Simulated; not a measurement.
## CuPd under changes of volume

One of the cells (13.961 Å³/atom); the others are scaled copies at fixed shape and fractional positions:

```
Pd Cu
1.0
     1.51733   -2.19697    0.00000
     1.51733    2.19697    0.00000
     0.00000    0.00000    4.18800
Pd Cu
1 1
Direct
  0.50000 0.50000 0.50000
  0.00000 0.00000 0.00000
```

The cell comes from a database or a generator and needn't be the stable form of this composition.

| Quantity | Value |
| --- | --- |
| Program | unnamed code |
| Functional | PBE0 |
| Potentials or basis | built-in PAW |
| Cutoff | 420 eV (not typed: the program's choice for these potentials) |
| k mesh | 6 × 6 × 4 |
| Occupations | fermi-dirac, width 0.05 eV |
| Spin | no spin polarisation |

```tsv
volume (Å³/atom)	energy over the lowest point (meV/atom)	pressure (GPa)
13.123	14.67	7.7
13.402	4.18	4.0
13.682	0.00	0.7
13.961	?	?
14.240	7.43	-4.8
14.519	17.74	-7.0
14.798	31.59	-8.9
```

Q: What does the run at 13.961 Å³/atom give?

A: Energy over the lowest point 1.32 meV/atom; pressure -2.2 GPa.

Worked out: A Birch-Murnaghan fit of order 3 (a polynomial in V^(-2/3)) to the other rows has its minimum at 13.75 Å³/atom with B0 = V·E''(V) = 150 GPa and B' = 5.8 at fixed shape and positions, which overstates the stiffness. It gives 1.33 meV/atom at 13.961 Å³/atom, against the run's 1.32, and -dE/dV = -2.2 GPa, against -2.2.

Energies are extrapolated to zero smearing.

Caveats: all runs use coarse meshes; the PAW data sets come from PBE, with cores solved anew for the run's functional, which leaves a small shift of forces and pressure; the thresholds are loose for stress.

Timing: 7 timed runs behind this (PBE0 single point; inputs of 2 atoms) took 14 to 56 s of wall time each (median 22 s), on one NVIDIA H100 GPU, with 2 threads of AMD EPYC 7R13 (Zen 3). The hosts were shared with other jobs. The program was a development build.
